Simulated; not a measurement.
# Na2MoO4: a single-point run

The task is a single point on Na2MoO4 that gives the gradients at the nuclei.

Method: Kohn-Sham DFT, with the functional, basis and potentials that each input names (as first typed).

### 1 Starting point

The structure is cubic, space group Fd-3m (No. 227). Conventional cell: a = 9.031 Å, b = 9.031 Å, c = 9.031 Å, α = 90.00°, β = 90.00°, γ = 90.00°. Na (site symmetry -3m) has 6 O at 2.37 Å as nearest neighbours. Mo (site symmetry -43m) is surrounded by 4 O at 1.77 Å. O (site symmetry 3m) is surrounded by 1 Mo at 1.77 Å and 3 Na at 2.37 Å.

Structure file:

```xyz
14
Lattice="0.0000 4.5156 4.5156 4.5156 0.0000 4.5156 4.5156 4.5156 0.0000" Properties=species:S:1:pos:R:3 pbc="T T T"
Na    1.1289    1.1289    1.1289
Na    1.1289    3.3867    3.3867
Na    3.3867    3.3867    1.1289
Na    3.3867    1.1289    3.3867
Mo    4.5156    4.5156    4.5156
Mo    6.7735    6.7735    6.7735
O     7.7967    7.7967    7.7967
O     3.4924    5.5389    5.5389
O     5.5389    5.5389    3.4924
O     5.5389    3.4924    5.5389
O     5.7502    5.7502    7.7967
O     5.7502    7.7967    5.7502
O     3.4924    3.4924    3.4924
O     7.7967    5.7502    5.7502
```

### 2 Running it

Contents of input.yaml:

```yaml
crystal:
  lattice:
    - [0.0, 4.5156359413, 4.5156359413]
    - [4.5156359413, 0.0, 4.5156359413]
    - [4.5156359413, 4.5156359413, 0.0]
  atoms:
    - { symbol: Na, position: [0.125, 0.125, 0.125] }
    - { symbol: Na, position: [0.625, 0.125, 0.125] }
    - { symbol: Na, position: [0.125, 0.125, 0.625] }
    - { symbol: Na, position: [0.125, 0.625, 0.125] }
    - { symbol: Mo, position: [0.5, 0.5, 0.5] }
    - { symbol: Mo, position: [0.75, 0.75, 0.75] }
    - { symbol: O, position: [0.86330151, 0.86330151, 0.86330151] }
    - { symbol: O, position: [0.83990453, 0.38669849, 0.38669849] }
    - { symbol: O, position: [0.38669849, 0.38669849, 0.83990453] }
    - { symbol: O, position: [0.38669849, 0.83990453, 0.38669849] }
    - { symbol: O, position: [0.86330151, 0.86330151, 0.41009547] }
    - { symbol: O, position: [0.86330151, 0.41009547, 0.86330151] }
    - { symbol: O, position: [0.38669849, 0.38669849, 0.38669849] }
    - { symbol: O, position: [0.41009547, 0.86330151, 0.86330151] }
kpoints:
  mp_grid: { grid: [4, 4, 4] }
scf:
  occupations: { method: fermi_dirac, width: 0.02 }
  max_iter: 80
hamiltonian:
  xc: pbe
  pseudopotentials: { kind: paw }
  hubbard: { sites: [{ species: Mo, l: d, u_eff: 40.0 }] }
output:
  forces: true
  stress: true
  populations: true
  efg:
    quadrupole_moments_barn: { Na: 0.104, Mo: -0.022, O: -0.02558 }
    contact_densities: true
```

The run is started by

```sh
$ dft run input.yaml --threads 1 --pin off --max-ram 2560MiB --backend cpu --events-out ev --progress --plain --runs-dir out
```

**Question.** How will this run end, and is anything wrong with its input?

The run converged and reported no error, with warnings (gradients without spin orbit). It gives a pressure of 27 GPa and a largest force of 5.9 eV/Å, which is large; a structure far from rest gives such values too, whatever the setting.

The suspect setting: hamiltonian.hubbard.sites is [{species: Mo, l: d, u_eff: 40.0}]. A U of this value distorts the shell's occupations and the levels near the Fermi energy.

The test: delete hamiltonian.hubbard.sites.

Of two timed runs behind this (inputs of 14 atoms), the shorter needed 9.4 s of wall time and the longer 19 s, on one thread of Arm Neoverse V1. The hosts were shared, and the program was a development build.
